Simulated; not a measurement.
**KRuN: convergence with k mesh**

Crystal: KRuN.

```
Ru K N
1.0
     2.84110   -1.64553    0.00000
     2.84110    1.64553    0.00000
    -1.89152    0.00000    5.60289
Ru K N
1 1 1
Direct
  0.42294 0.42294 0.54549
  0.92771 0.92771 0.05918
  0.73135 0.73135 0.46833
```

The cell comes from a database or a generator and needn't be the stable form of this composition.

| Quantity | Value |
| --- | --- |
| Program | unnamed code |
| Task | convergence study |
| Functional | PBE |
| Potentials or basis | built-in PAW |
| Cutoff | 420 eV (not typed: the program's choice for these potentials) |
| k mesh | 3 × 3 × 2 |
| Occupations | gaussian, width 0.1 eV |
| Spin | no spin polarisation |

These are the settings of the first run; the series varies k mesh, with any setting tied to it.

Hardware: 2 threads of Arm Neoverse V1, with other jobs on the host.

```csv
k mesh,"energy less the tightest run, at zero smearing (meV/atom)",pressure (GPa),largest force (eV/Å),gap on the mesh (eV),SCF cycles,CPU time (s),peak memory (GiB)
3 × 3 × 2,2.94,-1.63,0.514,0.801,7,1.6,0.29
4 × 4 × 2,-18.45,-1.23,0.435,0.883,6,1.9,0.3
5 × 5 × 3,8.75,-1.08,0.066,0.754,7,2.8,0.31
7 × 7 × 4,0.28,-1.08,0.165,0.757,7,6,0.36
8 × 8 × 5,0.21,-1.09,0.131,0.690,7,8.5,0.39
11 × 11 × 6,-0.12,-1.09,0.153,0.580,7,18,0.47
13 × 13 × 7,-0.01,-1.09,0.151,0.641,7,27,0.57
15 × 15 × 8,0.00,-1.09,0.152,0.567,7,43,0.71
```

Against the tightest run, the energy stays within 1 meV/atom from 7 × 7 × 4 on; the pressure stays within 0.1 GPa from 5 × 5 × 3 on; the largest force stays within 0.005 eV/Å from 11 × 11 × 6 on. Not settled before the last step: the gap on the mesh (to 0.01 eV). Meshes of other sizes hit other points, so gaps and Fermi surfaces needn't settle smoothly. The tightest run that finished is the yardstick and may itself not be fully converged.

Caveat, for the tightest run too: odd divisions of the mesh miss points on the zone boundary, where band edges often lie, so the gap on the mesh can be too wide.
